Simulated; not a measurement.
A sound run on GdCd (Pm-3m), volume scaled by 0.66, no spin polarisation (DFT, PBEsol, PAW with the program's default frozen-core files, scalar-relativistic):

```yaml
crystal:
  lattice:
    - [3.2733171634, 0.0, 0.0]
    - [0.0, 3.2733171634, 0.0]
    - [0.0, 0.0, 3.2733171634]
  atoms:
    - { symbol: Gd, position: [0.5, 0.5, 0.5] }
    - { symbol: Cd, position: [0.0, 0.0, 0.0] }
kpoints:
  mp_grid: { grid: [8, 8, 8] }
scf:
  occupations: { method: fermi_dirac, width: 0.05 }
hamiltonian:
  xc: pbesol
  pseudopotentials: { kind: paw }
output:
  forces: true
  stress: true
  eigenvalues: true
```

It converged in 8 iterations. The run has no spin polarisation. Pressure 41.35 GPa.

The input is then changed, output keys apart:

```diff
+  symmetry: { detect: false }
```

Q: How does the run end?

A: The calculation finished and met its thresholds. Free energy -17403.9720 eV against -17403.9720 eV, cell moment 0.00 μB, pressure 41.35 GPa. The change did no harm here: the energy is that of the sound run to 1 meV per atom.
```
band count auto-derived: 26 (N_el = 38.0; filled up to band 19; 23 by the electrons, moments and atoms)
Engine: dft
Pseudopotentials: kind: paw
Pseudopotential: Gd, paw, valence charge 18, recommended cutoff 420 eV (normal), Gd.paw
Pseudopotential: Cd, paw, valence charge 20, recommended cutoff 420 eV (normal), Cd.paw
Functional definition: PBEsol
  exchange = pbesol_x
  correlation = pbesol_c
Crystal: 2 atoms, lattice volume = 35.072 Å³
Basis set: ecut = 420 eV, 691 PW (Γ), exchange–correlation on 48×48×48 points (8 copies of the dense FFT grid, shifted against one another)
Bands: 26, of which v1, the nominal top of the filled ones, is band 19 counted from 1 (18 counted from 0)
Symmetry: 1 space group operations
k-points: 260 of 512 (time reversal used)
Non-local potential: Gd, projectors of the file, l = 0: 3, l = 1: 2, l = 2: 2, l = 3: 3
Non-local potential: Cd, projectors of the file, l = 0: 3, l = 1: 2, l = 2: 2, l = 3: 1
PAW form: soft (Blöchl's): semilocal exchange-correlation on the pseudo side does not see the compensation charge
PAW frozen core: Gd, regenerated for the run's functional, and the local potential with it (the file was generated under x = pbe(κ = 0.804, μ = 0.2195149727645171), c = pbe(β = 0.06672455060314922))
[...]
  E_closure    = 0.000000  (closes the sum)
  Σ components = -17403.972018   (vs F -17403.972018, Δ=0.00e0)
--- Forces (eV/Å), atoms counted from 1 ---
  atom   1  Gd     0.00000002    -0.00000004     0.00000011
  atom   2  Cd     0.00000005     0.00000000    -0.00000003
  max |Σ_I F_I| component: 7.80e-8 eV/Å
--- Stress (GPa, compression-positive) ---
       41.351695       0.000030       0.000010
        0.000029      41.351730       0.000001
        0.000010       0.000001      41.351716
  P = ⅓ Tr σ = 41.3517 GPa (413.517 kbar)
--- Band table (eV; the first three rows and the last of 260) ---
  k-point 0: bands = ["-82.0036", "-43.0769", "-43.0769", "-43.0769", "-20.7417", "1.5484", "1.5484", "1.5484", "11.1671", "11.1671", "12.0052", "12.0052", "12.0052", "13.2198", "21.2155", "21.2155", "21.2155", "21.2647", "21.2647", "21.2647", "21.3640", "21.5704", "21.5704", "28.1883", "28.1883", "28.1883"]
  k-point 1: bands = ["-82.0036", "-43.0786", "-43.0768", "-43.0768", "-20.7274", "1.3288", "1.5572", "1.5572", "11.1967", "11.3018", "12.0073", "12.0073", "12.0134", "13.6121", "21.1982", "21.2120", "21.2352", "21.2352", "21.2822", "21.2822", "21.3712", "21.5315", "21.6830", "26.4011", "26.4011", "28.0766"]
  k-point 2: bands = ["-82.0034", "-43.0826", "-43.0765", "-43.0765", "-20.6926", "0.8399", "1.5784", "1.5784", "11.2697", "11.6285", "12.0156", "12.0156", "12.0334", "14.6403", "20.9740", "21.2039", "21.2822", "21.2822", "21.3399", "21.3399", "21.3891", "21.4332", "21.4937", "24.6861", "24.6861", "27.5926"]
  k-point 259: bands = ["-82.0023", "-43.0861", "-43.0861", "-43.0861", "-20.4705", "0.6032", "0.6032", "0.6032", "12.0371", "12.0371", "12.0371", "12.5183", "12.5183", "18.3964", "18.3964", "18.3964", "20.2535", "21.2854", "21.2854", "21.2854", "21.4386", "21.4386", "21.4386", "23.9789", "30.6795", "30.6795"]
```

Of two timed runs behind this (inputs of 2 atoms), the shorter needed 0.73 s of wall time and the longer 11 s, on one thread of AMD EPYC 9R45 (Zen 5). Launch command: `dft run input.yaml --threads 1 --pin off --max-ram 3072MiB --backend cpu --events-out ev --progress --plain --runs-dir out`. The hosts were shared, so the times are rough. The program was a development build.
